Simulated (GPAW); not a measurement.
ZnSe (Stilleite):

```
Se Zn
1.0
     0.00000    2.83380    2.83380
     2.83380    0.00000    2.83380
     2.83380    2.83380    0.00000
Se Zn
1 1
Cartesian
  4.2507 4.2507 4.2507
  0.0000 0.0000 0.0000
```

- Program: GPAW 26.7.0
- Task: relaxation of cell and atoms
- Functional: RPBE
- Dispersion: D3(BJ)
- Potentials or basis: the program's PAW data sets (release 1.2.1) made for this functional
- Cutoff: 600 eV
- Basis: pw
- k mesh: 8 × 8 × 8
- Occupations: fermi-dirac, width 0.05 eV
- Spin: no spin polarisation

At the start: pressure -5.3 GPa; volume 22.76 Å³/atom.

Question: Where does the relaxation end?

Answer: Over 4 steps the energy falls by 33.1 meV/atom and the volume is 20.89 Å³/atom (-8.2 %); space group F-43m (No. 216, to 0.05 Å).

Step by step:
```csv
step,energy change (eV),largest force (eV/Å),pressure (GPa),volume (Å³)
1,0.0000,0.0000,-5.27,45.51
2,-0.0219,0.0000,-4.44,44.79
3,-0.0655,0.0000,0.56,41.45
4,-0.0661,0.0000,-0.05,41.79
```

Final structure:
```
CELL_PARAMETERS angstrom
0.00000 2.75424 2.75424
2.75424 0.00000 2.75424
2.75424 2.75424 0.00000
ATOMIC_POSITIONS crystal
Se 0.75000 0.75000 0.75000
Zn 0.00000 0.00000 0.00000
```

Caveat: the real-space grid changes only in steps as the cell moves.

The RPBE+D3(BJ) cell relaxation behind this (2 atoms in its input) took 51 s (wall time) on one thread of Arm Neoverse V2. The host was shared, so the time is rough.
